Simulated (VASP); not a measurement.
Crystal: ZrGeSe.

```
Zr Ge Se
1.0
     3.69000    0.00000    0.00000
     0.00000    3.69000    0.00000
     0.00000    0.00000    8.24000
Zr Ge Se
2 2 2
Cartesian
  0.0000 1.8450 2.2083
  1.8450 0.0000 6.0317
  0.0000 0.0000 0.0000
  1.8450 1.8450 0.0000
  0.0000 1.8450 5.0923
  1.8450 0.0000 3.1477
```

| Item | Value |
| --- | --- |
| Program | VASP 6.6.1 |
| Task | relaxation of cell and atoms |
| Functional | PBEsol |
| Potentials or basis | VASP PAW PBE potentials, release 64 (Zr_sv, Ge_d, Se) |
| Cutoff | 600 eV |
| k mesh | 10 × 10 × 6 |
| Occupations | methfessel-paxton, width 0.1 eV |
| Spin | no spin polarisation |

At the start: pressure -0.2 GPa; volume 18.70 Å³/atom.

Q: How do energy, volume and symmetry change on relaxing?

A: Over 10 steps the energy falls by 3.3 meV/atom; space group P4/nmm (No. 129, to 0.05 Å).

Step by step:
| step | energy change (eV) | largest force (eV/Å) | pressure (GPa) | volume (Å³) |
| --- | --- | --- | --- | --- |
| 1 | 0.0000 | 0.4671 | -0.19 | 112.20 |
| 2 | -0.0144 | 0.1560 | 0.23 | 111.83 |
| 3 | -0.0156 | 0.0878 | 0.43 | 111.70 |
| 4 | -0.0187 | 0.0617 | -0.30 | 112.45 |
| 5 | -0.0187 | 0.0613 | -0.39 | 112.48 |
| 6 | -0.0195 | 0.0090 | 0.15 | 112.06 |
| 7 | -0.0197 | 0.0241 | -0.01 | 112.18 |
| 8 | -0.0197 | 0.0235 | 0.01 | 112.18 |
| 9 | -0.0197 | 0.0118 | 0.00 | 112.18 |
| 10 | -0.0197 | 0.0011 | 0.00 | 112.19 |

Final structure:
```xyz
6
Lattice="3.6824 0.0000 0.0000 0.0000 3.6824 0.0000 0.0000 0.0000 8.2735" Properties=species:S:1:pos:R:3 pbc="T T T"
Zr    0.0000    1.8412    2.1756
Zr    1.8412    0.0000    6.0979
Ge    0.0000    0.0000    8.2735
Ge    1.8412    1.8412    8.2735
Se    0.0000    1.8412    5.1294
Se    1.8412    0.0000    3.1441
```

Caveat: the PAW data sets were made with another functional, which shifts forces and pressure a little.

Run time: the PBEsol cell relaxation behind this (6 atoms in its input) needed 9.6 min of wall time on 4 MPI ranks of Intel Xeon 6975P-C (Granite Rapids). The command was `mpirun -np 4 vasp_std > vasp.out`. The host was shared with other jobs.
